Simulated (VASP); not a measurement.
Crystal: FeI2.

```
I Fe
1.0
     4.04000    0.00000    0.00000
    -2.02000    3.49874    0.00000
     0.00000    0.00000    6.75000
I Fe
2 1
Cartesian
  2.0200 1.1662 5.0625
  0.0000 2.3325 1.6875
  0.0000 0.0000 0.0000
```

| Property | Result |
| --- | --- |
| Program | VASP 6.6.1 |
| Task | relaxation of cell and atoms |
| Functional | LDA |
| Potentials or basis | VASP PAW LDA potentials, release 64 (I, Fe) |
| Cutoff | 600 eV |
| k mesh | 8 × 8 × 4 |
| Occupations | fermi-dirac, width 0.05 eV |
| Spin | collinear spin, ferromagnetic start |
| Starting moments | [0.0, 0.0, 3.0] μB |

At the start: pressure -5.4 GPa; volume 31.80 Å³/atom.

Question: Where does the relaxation end?

Answer: Over 22 steps the energy falls by 91.8 meV/atom and the volume is 27.71 Å³/atom (-12.9 %); space group P-3m1 (No. 164, to 0.05 Å); moment 3.81 μB per cell.

Step by step:
```tsv
step	energy change (eV)	largest force (eV/Å)	pressure (GPa)	volume (Å³)
1	0.0000	0.8782	-5.39	95.41
2	-0.2685	0.1209	0.54	81.38
3	-0.2715	0.0370	0.12	82.43
4	-0.2716	0.0144	0.03	82.70
5	-0.2715	0.0052	-0.11	82.94
6	-0.2732	0.0225	-0.18	82.87
7	-0.2745	0.0608	-0.09	82.71
8	-0.2748	0.0202	0.10	82.43
9	-0.2748	0.0208	0.06	82.44
10	-0.2750	0.0186	0.09	82.59
11	-0.2751	0.0150	0.05	82.77
12	-0.2751	0.0079	-0.06	83.14
13	-0.2752	0.0090	-0.07	83.06
14	-0.2752	0.0115	-0.04	82.91
15	-0.2752	0.0008	0.04	82.92
16	-0.2752	0.0144	0.09	82.92
17	-0.2752	0.0106	0.07	82.92
18	-0.2752	0.0054	0.05	82.92
19	-0.2753	0.0029	0.05	83.04
20	-0.2752	0.0046	-0.08	83.41
21	-0.2753	0.0002	-0.05	83.25
22	-0.2753	0.0025	-0.03	83.14
```

Final structure:
```yaml
crystal:
  lattice:
    - [3.82535, 0.00000, 0.00000]
    - [-1.91267, 3.31285, 0.00000]
    - [0.00000, 0.00000, 6.56086]
  atoms:
    - { symbol: I, position: [0.66667, 0.33333, 0.75781] }
    - { symbol: I, position: [0.33333, 0.66667, 0.24219] }
    - { symbol: Fe, position: [0.00000, 0.00000, 0.00000] }
```

Caveat: the volume moved by -13 % from the deposited cell, more than functionals usually miss.

Cost: the LDA cell relaxation behind this (3 atoms in its input) took 9 min of wall time on one MPI rank of Intel Xeon 6975P-C (Granite Rapids). Launch command: `mpirun -np 1 vasp_std > vasp.out`. The host was shared with other jobs, which can slow a run.
